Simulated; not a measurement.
# NiPt under changes of volume

One of the cells (13.423 Å³/atom); the others are scaled copies at fixed shape and fractional positions:

```
CELL_PARAMETERS angstrom
1.35360 0.78150 4.22965
-1.35360 0.78150 4.22965
0.00000 -1.56300 4.22965
ATOMIC_POSITIONS crystal
Pt 0.50000 0.50000 0.50000
Ni 0.00000 0.00000 0.00000
```

The cell comes from a database or a generator and needn't be the stable form of this composition.

```yaml
Program: an electronic-structure code
Functional: r2SCAN
Potentials_or_basis: built-in PAW
Cutoff: "500 eV (not typed: the program's choice for these potentials)"
k_mesh: 11 × 11 × 11
Occupations: fermi-dirac, width 0.05 eV
Spin: collinear spin, ferromagnetic start
Starting_moments: "[0.0, 1.0] μB"
```

```tsv
volume (Å³/atom)	energy over the lowest point (meV/atom)	pressure (GPa)	moment (μB per cell)
12.617	35.54	15.4	1.09
12.886	14.57	9.5	1.10
13.154	3.06	4.1	1.11
13.423	0.00	-0.6	1.11
13.691	4.47	-4.8	1.12
13.960	15.63	-8.5	1.12
14.228	?	?	?
```

Question: What does the run at 14.228 Å³/atom give?

Answer: Energy over the lowest point 32.69 meV/atom; pressure -11.8 GPa; moment 1.13 μB per cell.

Worked out: A Birch-Murnaghan fit of order 3 (a polynomial in V^(-2/3)) to the other rows has its minimum at 13.39 Å³/atom with B0 = V·E''(V) = 226 GPa and B' = 4.7 at fixed shape and positions, which overstates the stiffness. It gives 32.75 meV/atom at 14.228 Å³/atom, against the run's 32.69, and -dE/dV = -11.9 GPa, against -11.8. A straight line through the other rows of the moment, of slope 0.0223 μB per Å³/atom, extrapolates to 1.13 μB, against the run's 1.13.

Energies are extrapolated to zero smearing.

Caveats: the magnetic or orbital state may not be the lowest; the PAW data sets come from PBE, with cores solved anew for the run's functional, which leaves a small shift of forces and pressure.

Time and hardware: 7 timed runs behind this (r2SCAN single point; inputs of 2 atoms) needed 11 to 14 s of wall time each (median 12 s), on 2 threads of Intel Xeon 6975P-C (Granite Rapids). Launch command: `dft run input.yaml --threads 2 --pin off --max-ram 5632MiB --backend cpu --events-out ev --progress --plain --runs-dir out`. The hosts were shared with other jobs. The program was a development build.
